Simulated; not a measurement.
An input (plane waves, PAW) for In2Au that has something wrong with it:

```yaml
crystal:
  lattice:
    - [0.0, 3.2824194339, 3.2824194339]
    - [3.2824194339, 0.0, 3.2824194339]
    - [3.2824194339, 3.2824194339, 0.0]
  atoms:
    - { symbol: In, position: [0.25, 0.25, 0.25] }
    - { symbol: In, position: [0.75, 0.75, 0.75] }
    - { symbol: Au, position: [0.0, 0.0, 0.0] }
basis:
  ecutwfc: 500
  ecutrho_ratio: 0
kpoints:
  mp_grid: { grid: [10, 10, 10] }
hamiltonian:
  xc: r2scan
scf:
  occupations: { method: gaussian, width: 0.05 }
  max_iter: 80
output:
  forces: true
  stress: true
```

Launched as:
```sh
dft run input.yaml --threads 4 --pin off --max-ram 7168MiB --backend cpu --events-out ev --progress --plain --runs-dir out
```

Q: What is wrong with it?

A: A density cutoff under the waves'. Against the sound input: basis.ecutrho_ratio: 4 → 0 (the cap on iterations is only a precaution).

What the program printed:

```
Error: invalid value for `basis.ecutrho_ratio`: must be in [1, 1024]; got 0
```

The input was refused before any iteration. It ran for 0.12 s on 4 threads of Arm Neoverse V2, on a shared host, peak memory 0.084 GiB. The run before the change (r²SCAN, 500 eV, 10×10×10 mesh) gave:

| run | P (GPa) | gap on the mesh (eV) | cell moment (μB) | largest force component (eV/Å) |
| --- | --- | --- | --- | --- |
| sound | 0.0 | metal | – | 0.000 |

The chain of runs began from a cell as deposited in COD, expanded in volume.
